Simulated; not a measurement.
KAuF₄: which input changes reach the field gradients?

Cell: a COD entry, atoms as given.

Space group I4/mcm (No. 140); a = 5.9900, c = 11.3800 Å.

```csv
site,Wyckoff,site symmetry,x,y,z
K,4a,422,0.0000,0.0000,0.2500
Au,4d,m.mm,0.0000,0.5000,0.0000
F,16l,..m,0.1670,0.6670,0.1180
```

One atom of each set is listed; the run and its k-mesh use a cell of 12 atoms with edges of 7.09, 7.09, 7.09 Å.

Reference run. Computed with an electronic-structure code: DFT, PBE, plane waves and PAW, scalar-relativistic, 420 eV cutoff, Γ-centred 5×5×5 k-points, Fermi–Dirac smearing 0.02 eV.

It gives V_zz (10²¹ V/m²) Au -30.8 (η 0.12), F 22.7 (η 0.04), among others. Each of these runs changes the input as listed (caps on SCF iterations aside):

A. total_charge: not typed → 1
B. scf.mixing.preconditioner: not typed → local_kerker; basis.ecutwfc: not typed → 450 eV

(1) Which of these changes matter for the gradients?

Answers

(1) 

| run | Au V_zz (η) | F V_zz (η) | largest change of a gradient tensor, all atoms | note |
| --- | --- | --- | --- | --- |
| A | -40.0 (0.03) | 22.4 (0.24) | 9.16 | converged; cell charge +1 on a uniform background; no gap left; odd number of electrons without spin polarisation |
| B | -30.9 (0.12) | 22.8 (0.04) | 0.09 | converged |

Run A moves them most, on Au (V_zz from -30.8 to -40.0).

In run B the shift comes from basis.ecutwfc: the other keys steer the path to self-consistency or leave the density as it is.

On the reference run: The values hang on the deposited positions: relaxing the atoms moves V_zz on K from 0.048 to 0.20. Spin–orbit coupling is left out, which by the program's warning shifts gradients at and beside heavy atoms such as Au by some per cent, and by up to a factor of two.

Time and hardware: 4 timed runs behind this (inputs of 12 atoms) took 9.8 to 20 s of wall time each, on one thread of Intel Xeon 6975P-C (Granite Rapids). Launch command: `dft run input.yaml --threads 1 --pin off --max-ram 2560MiB --backend cpu --events-out ev --progress --plain --runs-dir out`. The hosts were shared, so the times are rough. The program was a development build.
